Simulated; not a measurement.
Runs of the program on AlNi. The structure is cubic, space group Pm-3m (No. 221). The conventional cell has a = 2.881 Å, b = 2.881 Å, c = 2.881 Å, α = 90.00°, β = 90.00°, γ = 90.00°. Ni (site symmetry m-3m) has 8 Al at 2.50 Å as nearest neighbours. Al (site symmetry m-3m) has 8 Ni at 2.50 Å as nearest neighbours.

```csv
level,cutoff (eV),pressure (GPa),moment (μB)
PBE,255,(a),0.00
PBEsol,255,-3.4,0.00
LDA,256,-8.7,0.00
r2SCAN,255,-3.1,0.00
```

Alike in all rows: task band structure; potentials or basis all-electron LAPW, scalar-relativistic; spin collinear, ferromagnetic start; cell as given; k mesh 9 × 9 × 9; smearing fermi-dirac 0.05 eV; basis error allowed 0.001 eV/atom.

Fill in the values left out.

(a) 1.9.

Caveats: the starting moments weren't kept.

Run times: 4 timed runs behind this (inputs of 2 atoms) took 9.4 to 18 s of wall time each, on 2 threads of Arm Neoverse V2. The hosts were shared, and the program was a development build.
